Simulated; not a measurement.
The system is LaS.

```xyz
2
Lattice="0.0000 2.9270 2.9270 2.9270 0.0000 2.9270 2.9270 2.9270 0.0000" Properties=species:S:1:pos:R:3 pbc="T T T"
La    0.0000    0.0000    0.0000
S     2.9270    2.9270    2.9270
```

Base run:

| Item | Value |
| --- | --- |
| Program | unnamed code |
| Functional | LDA |
| Potentials or basis | all-electron LAPW, scalar-relativistic |
| Cutoff | 167 eV (chosen from the basis error) |
| Basis error allowed | 0.001 eV/atom |
| k mesh | 8 × 8 × 8 |
| Occupations | fermi-dirac, width 0.05 eV |
| Spin | no spin polarisation |

Its results: pressure -3.7 GPa.

Task: The run is repeated on the same cell with these changes: functional from LDA to PBE; occupations from fermi-dirac, width 0.05 eV to gaussian, width 0.023 eV. What comes out?

Result: Pressure 1.3 GPa.

Wall-clock times with 2 atoms in the input: PBE single point, 4 s; LDA band structure, 4.9 s. They ran on 2 threads of Arm Neoverse V1. This isn't a like-for-like benchmark. The hosts were shared with other jobs. The program was a development build.
